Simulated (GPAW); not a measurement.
The system is NiPt3.

```
Pt Ni
1.0
     3.85504    0.00000    0.00000
     0.00000    3.85504    0.00000
     0.00000    0.00000    3.85504
Pt Ni
3 1
Cartesian
  1.9275 1.9275 0.0000
  1.9275 0.0000 1.9275
  0.0000 1.9275 1.9275
  0.0000 0.0000 0.0000
```

The cell comes from a database or a generator and needn't be the stable form of this composition.

* Program: GPAW 26.7.0
* Task: relaxation of cell and atoms
* Functional: PBEsol
* Potentials or basis: PAW data sets generated in the run's folder for this functional
* Cutoff: 600 eV
* Basis: pw
* k mesh: 5 × 5 × 5
* Occupations: fermi-dirac, width 0.05 eV
* Spin: collinear spin, ferromagnetic start
* Starting moments: [0.0, 0.0, 0.0, 1.0] μB

At the start: pressure -4.7 GPa; volume 14.32 Å³/atom.

Task: Where does the relaxation end?

Result: Over 3 steps the energy falls by 4.0 meV/atom and the volume is 14.04 Å³/atom (-2.0 %); space group Pm-3m (No. 221, to 0.05 Å); moment 1.51 μB per cell.

The path:
| step | energy change (eV) | largest force (eV/Å) | pressure (GPa) | volume (Å³) |
| --- | --- | --- | --- | --- |
| 1 | 0.0000 | 0.0000 | -4.75 | 57.29 |
| 2 | -0.0067 | 0.0000 | -3.67 | 57.03 |
| 3 | -0.0160 | 0.0000 | 0.11 | 56.17 |

Final structure:
```
Pt Ni
1.0
     3.82978    0.00000    0.00000
     0.00000    3.82978    0.00000
     0.00000    0.00000    3.82978
Pt Ni
3 1
Cartesian
  1.9149 1.9149 0.0000
  1.9149 0.0000 1.9149
  0.0000 1.9149 1.9149
  0.0000 0.0000 0.0000
```

Caveat: each step starts from the last one's moments, so a moment once lost doesn't come back; the stock nickel data set gives pressures a few GPa off other programs; the real-space grid changes only in steps as the cell moves.

Timing: the PBEsol cell relaxation behind this (4 atoms in its input) took 3.3 min of wall time on one thread of Arm Neoverse V2. The host was shared, so the time is rough.
